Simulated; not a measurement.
Runs of the program on TiPd. The structure is tetragonal, space group P4/mmm (No. 123). Conventional cell: a = 2.815 Å, b = 2.815 Å, c = 3.866 Å, α = 90.00°, β = 90.00°, γ = 90.00°. Pd (site symmetry 4/mmm) has 8 Ti at 2.77 Å and 4 Pd at 2.81 Å as nearest neighbours. Ti (site symmetry 4/mmm) is surrounded by 8 Pd at 2.77 Å and 4 Ti at 2.81 Å. The cell comes from a database or a generator and needn't be the stable form of this composition.

| level | cutoff (eV) | gap on the mesh (eV) | pressure (GPa) |
| --- | --- | --- | --- |
| HSE06 | 420 | none | -1.0 |
| PBE0 | 420 | none | (b) |
| LDA | 420 | none | -9.3 |
| r2SCAN0 | 500 | none | -3.4 |
| PBEsol | 420 | none | (a) |

Alike in all rows: task projected density of states; potentials or basis built-in PAW; no spin polarisation; cell as given; k mesh 5 × 5 × 4; smearing fermi-dirac 0.05 eV; the mesh is coarse, so values aren't converged.

Task: Fill in the values left out.

Result: (a) -4.2; (b) -1.5.

Caveats: all runs use coarse meshes; the PAW data sets come from PBE, with cores solved anew for the run's functional, which leaves a small shift of forces and pressure; the thresholds are loose for stress (some runs).

A k mesh can miss the band edges, and the runs leave out spin-orbit coupling on Pd.

A gap of «none» marks a metal or a gap under the smearing width.

Runs at the PBE level aren't shown here.

Timing: 5 timed runs behind this (inputs of 2 atoms) needed 1.1 to 21 s of wall time each (median 12 s), on 2 threads of Arm Neoverse V1. Launch command: `dft run input.yaml --threads 2 --pin off --max-ram 5632MiB --backend cpu --events-out ev --progress --plain --runs-dir out`. The hosts were shared with other jobs. The program was a development build.
